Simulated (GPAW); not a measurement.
Set up this calculation in GPAW 26.7.0, as an ASE script.

```
Task                : band structure
Functional          : revPBE
Potentials or basis : the program's PAW data sets (release 1.2.1) made for this functional
Cutoff              : 600 eV
Basis               : pw
k mesh              : 8 × 8 × 4
Occupations         : fermi-dirac, width 0.05 eV
Spin                : no spin polarisation
Maxiter             : 150
Band path           : GMKGALHA,LM,KH
Band points         : 80
```

The structure of HfTe2 lies in HfTe2.xyz:

```xyz
3
Lattice="3.9924001523 0.0000000000 0.0000000000 -1.9962000762 3.4575199540 0.0000000000 0.0000000000 0.0000000000 7.0323627100" Properties=species:S:1:pos:R:3 pbc="T T T"
Hf     0.0000000000      0.0000000000      0.0000000000
Te     1.9962000763      1.1525066512      5.2932548408
Te    -0.0000000002      2.3050133028      1.7391078692
```

The cell is a database's computed one.

These files were run (other wordings do the same):

run.py

```python
from ase.dft.bandgap import bandgap
from ase.io import read, write
from ase.units import GPa
from gpaw import GPAW, PW

atoms = read('HfTe2.xyz')

calc = GPAW(mode=PW(600),
            xc='revPBE',
            kpts={'size': (8, 8, 4), 'gamma': True},
            occupations={'name': 'fermi-dirac', 'width': 0.05},
            nbands=24,
            convergence={'density': 1e-05, 'energy': 1e-05},
            maxiter=150,
            txt='gpaw.txt')
atoms.calc = calc
energy = atoms.get_potential_energy()
forces = atoms.get_forces()
stress = atoms.get_stress()
calc.write('gs.gpw')
write('result.traj', atoms)
print(f'Energy: {energy:.6f} eV')
print('Forces (eV/A):')
print(forces.round(4))
print('Stress (GPa):', (stress / GPa).round(3))
print('Fermi level:', round(calc.get_fermi_level(), 4), 'eV')
print(f'Gap: {bandgap(calc)[0]:.4f} eV, direct: {bandgap(calc, direct=True)[0]:.4f} eV')

path = atoms.cell.bandpath('GMKGALHA,LM,KH', npoints=80, eps=1e-4)
bs_calc = calc.fixed_density(kpts=path, symmetry='off', nbands=41,
                             convergence={'bands': 'CBM+6.0', 'eigenstates': 1e-6}, txt='bands.txt')
bs = bs_calc.band_structure()
bs.write('bs.json')
print(f'Gap on the path: {bandgap(bs_calc)[0]:.4f} eV')
```

Potentials or basis: the program's PAW data sets (release 1.2.1) made for this functional, pw.

Command:

```console
$ OMP_NUM_THREADS=1 python run.py
```

Results of the run:

| Quantity | Value |
| --- | --- |
| Pressure | 1.8 GPa |
| Largest force | 0.279 eV/Å |
| Band gap along the path | none (metal or under the smearing width) |

Caveat: spin-orbit coupling is left out, which moves the levels of the heavy elements; this functional lacks dispersion, which binds the layers, so the pressure and a relaxed spacing across them are unreliable.

Run time: 2.4 min on 1 thread of Arm Neoverse V1 (shared host), peak memory 0.48 GiB.
